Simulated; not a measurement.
# CuAu across functionals

```
Cu Au
1.0
     2.80000    0.00000    0.00000
     0.00000    2.80000    0.00000
     0.00000    0.00000    3.67000
Cu Au
1 1
Cartesian
  1.4000 1.4000 1.8350
  0.0000 0.0000 0.0000
```

Atoms are numbered in the order listed.

The geometry is COD entry 9004223, unchecked; take it as a test cell.

No spin–orbit coupling, which matters for the heavy atoms here.

One fixed cell is solved with several functionals by all-electron LAPW, scalar-relativistically. A positive pressure means that the functional wants a larger cell.

Settings: a Γ-centred 13×13×10 k mesh, Fermi–Dirac smearing of 0.05 eV, basis error target 0.25 meV/atom, no spin polarisation.

```tsv
setting	P (GPa)	lowest level at Γ above −25 eV, from the valence-band top or, without a gap, the Fermi level (eV)
PBE	6.64	-9.95
LDA	-7.33	-9.98
PBEsol	?	-9.98
r²SCAN	1.63	?
```

(1) Give the missing entry: row "r²SCAN", column "lowest level at Γ above −25 eV, from the valence-band top or, without a gap, the Fermi level (eV)".

(2) Give the missing entry: row "PBEsol", column "P (GPa)".

Answers

(1) -10.25.

(2) -2.02.

Cost: 4 timed runs behind this (inputs of 2 atoms) needed 43 s to 2 min of wall time each, on one thread of Intel Xeon 6975P-C (Granite Rapids), where recorded. Some hosts were shared, and the program was a development build.
